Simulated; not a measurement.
A vibration from a frozen displacement in SnS

Computed with DFT PBE+D3(BJ), scalar-relativistic, plane waves, PAW. Settings: plane waves to 420 eV, k-mesh 6×6×6 (Γ-centred), Gaussian smearing 0.03 eV. No spin polarisation. Energies are free energies at this smearing, counted from the undisturbed cell; pressure is positive in compression.

Zero of the scan (relaxed at this level; this zinc-blende form isn't the usual structure):

```
CELL_PARAMETERS angstrom
6.50715 0.00000 0.00000
0.00000 -6.50715 0.00000
0.00000 0.00000 -6.50715
ATOMIC_POSITIONS crystal
Sn 0.00000 0.00000 0.00000
Sn 0.50000 0.50000 0.00000
Sn 0.50000 0.00000 0.50000
Sn 0.00000 0.50000 0.50000
S 0.75000 0.75000 0.75000
S 0.25000 0.25000 0.75000
S 0.25000 0.75000 0.25000
S 0.75000 0.25000 0.25000
```

Atom 5 (S) is moved by x along the Cartesian unit vector (0.707, 0.707, 0.000); the cell and all other atoms stay fixed. The cell's volume is 275.53 Å³; the moved atoms weigh 32.060 u together and the others 571.020 u. Some rows repeat others by symmetry and weren't run.

| x (Å) | ΔE (meV/cell) | total force on the moved atoms along the move (eV/Å) | pressure (GPa) |
| --- | --- | --- | --- |
| -0.2000 | 19.59 | 0.2103 | -0.1100 |
| -0.1667 | 13.30 | 0.1681 | -0.0850 |
| -0.1333 | 8.33 | 0.1297 | -0.0581 |
| -0.0667 | 2.03 | 0.0614 | -0.0102 |
| 0.0000 | 0.00 | 0.0000 | 0.0098 |
| 0.0667 | 2.03 | -0.0614 | -0.0102 |
| 0.1333 | 8.33 | -0.1297 | -0.0581 |
| 0.1667 | 13.30 | -0.1681 | -0.0850 |
| 0.2000 | 19.59 | -0.2103 | -0.1100 |

What frequency belongs to this motion?

The force constant is k = −dF/dx = 0.920 eV/Å², from the parabola through x = -0.0667, 0 and 0.0667. In every cell the moved atoms swing against the rest, so the mass is μ = m₁m₂/(m₁ + m₂) = 30.356 u, and ν̃ = 521.5 cm⁻¹ × √(|k|/μ) = 91 cm⁻¹. The pattern needn't be a normal mode: ν̃² is then a weighted mean of the squared nonzero frequencies at the zone centre of this cell, taken without macroscopic field, so it lies between the lowest and the highest of them.

How far does the harmonic law reach?

At x = -0.200 Å, kx²/2 = 18.40 meV against the computed 19.59 meV (+6.4 %): the well is still close to harmonic there.

The pressure changes with x². What does that say about the frequency under compression?

With E = k(V)x²/2, k ∝ V^(−2γ) and x scaling with the cell as V^(1/3), P − P0 = −∂E/∂V = (2γ − 2/3) ΔE/V. At x = 0.1333 Å, V(P − P0) = 275.53 × -0.06791 / 160.2 eV = -116.79 meV and ΔE = 8.33 meV, so γ = 1/3 + V(P − P0)/(2ΔE) = -6.68. This is the Grüneisen parameter of the motion under uniform scaling of the cell: shrinking the cell evenly by 1 % in volume lowers the frequency by about 6.68 %. Values this far from the 1 to 3 of most solids mark a soft motion whose force constant is small beside what it shares with volume.

Cost: 5 runs of about 5.4 core-minutes in all, on Intel Xeon Platinum 8175M (Skylake/Cascade Lake) (shared hosts).